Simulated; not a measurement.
How much do the gradients of Th₃Sb₄ depend on the method?

Cell: a COD entry, its atoms then relaxed with PBE in this cell.

Space group I-43d (No. 220); a = 9.3840 Å.

```csv
site,Wyckoff,site symmetry,x,y,z
Th,12a,-4..,0.3750,0.0000,0.2500
Sb,16c,.3.,0.0799,0.0799,0.0799
```

One atom of each set is listed; the run and its k-mesh use a cell of 14 atoms with edges of 8.13, 8.13, 8.13 Å.

First run. Method: Kohn–Sham DFT, PBE, plane waves and PAW, scalar-relativistic, 420 eV cutoff, Γ-centred 5×5×5 k-points, Fermi–Dirac smearing 0.05 eV.

```csv
site,V_zz (10²¹ V/m²),η
Th,1.48,0.00
Sb,-3.55,0.00
```

Second run. The same atoms and settings, except that the functional is r2SCAN and the cutoff is 500 eV.

Question: Given the first result, estimate the second.

Answer: 

| site | V_zz | η | change of V_zz |
| --- | --- | --- | --- |
| Th | 1.16 | 0.00 | -0.32 |
| Sb | -3.23 | 0.00 | +0.32 |

The largest change of V_zz is on Sb, from -3.55 to -3.23. In per cent, |V_zz| changes by -9 on Sb (all sites that start above 2). The first run finds no gap above 0.1 eV, the second does.

Spin–orbit coupling is left out, which shifts gradients on Th by tens of per cent. With these PAW files V_zz is typically within 2 to 3 % of all-electron values, but misses above 10 % occur on Sb.
For the first run: With no gap above 0.1 eV, as in a metal, the gradients converge slowly in k; expect changes of a tenth or more on a denser mesh. Semilocal functionals make gaps too small and can close them, so the real compound need not be a metal.
For the second run: With a gap of 0.23 eV under a smearing of 0.05 eV the band edges are partly filled, so small gradients can hang on the smearing and the k-mesh.

Run times: of two timed runs behind this (inputs of 14 atoms), the shorter needed 2.5 min of wall time and the longer 2.8 min, on one thread of Arm Neoverse V2. Launch command: `dft run input.yaml --threads 1 --pin off --max-ram 3072MiB --backend cpu --events-out ev --progress --plain --runs-dir out`. The hosts were shared, so the times are rough. The program was a development build.
